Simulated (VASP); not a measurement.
Crystal: La3In.

```xyz
4
Lattice="5.1100 0.0000 0.0000 0.0000 5.1100 0.0000 0.0000 0.0000 5.1100" Properties=species:S:1:pos:R:3 pbc="T T T"
La    0.0000    2.5550    2.5550
La    2.5550    0.0000    2.5550
La    2.5550    2.5550    0.0000
In    0.0000    0.0000    0.0000
```

```yaml
Program: VASP 6.6.1
Task: relaxation of cell and atoms
Functional: PBE
Dispersion: D3(BJ)
Potentials_or_basis: VASP PAW PBE potentials, release 64 (La, In_d)
Cutoff: 600 eV
k_mesh: 8 × 8 × 8
Occupations: methfessel-paxton, width 0.1 eV
Spin: no spin polarisation
```

At the start: pressure -2.7 GPa; volume 33.36 Å³/atom.

Task: How do energy, volume and symmetry change on relaxing?

Result: Over 3 steps the energy falls by 22.0 meV/atom and the volume is 30.94 Å³/atom (-7.2 %); space group Pm-3m (No. 221, to 0.05 Å).

Step by step:
```csv
step,energy change (eV),largest force (eV/Å),pressure (GPa),volume (Å³)
1,0.0000,0.0000,-2.75,133.43
2,-0.0867,0.0000,0.39,122.68
3,-0.0881,0.0000,0.01,123.78
```

Final structure:
```
CELL_PARAMETERS angstrom
4.98362 0.00000 0.00000
0.00000 4.98362 0.00000
0.00000 0.00000 4.98362
ATOMIC_POSITIONS crystal
La 0.00000 0.50000 0.50000
La 0.50000 0.00000 0.50000
La 0.50000 0.50000 0.00000
In 0.00000 0.00000 0.00000
```

Caveat: pairwise dispersion overbinds metals, which lowers pressure and volume.

Cost: the PBE+D3(BJ) cell relaxation behind this (4 atoms in its input) took 3.1 min (wall time) on one MPI rank of Intel Xeon 6975P-C (Granite Rapids). Launch command: `mpirun -np 1 vasp_std > vasp.out`. The host was shared with other jobs, which can slow a run.
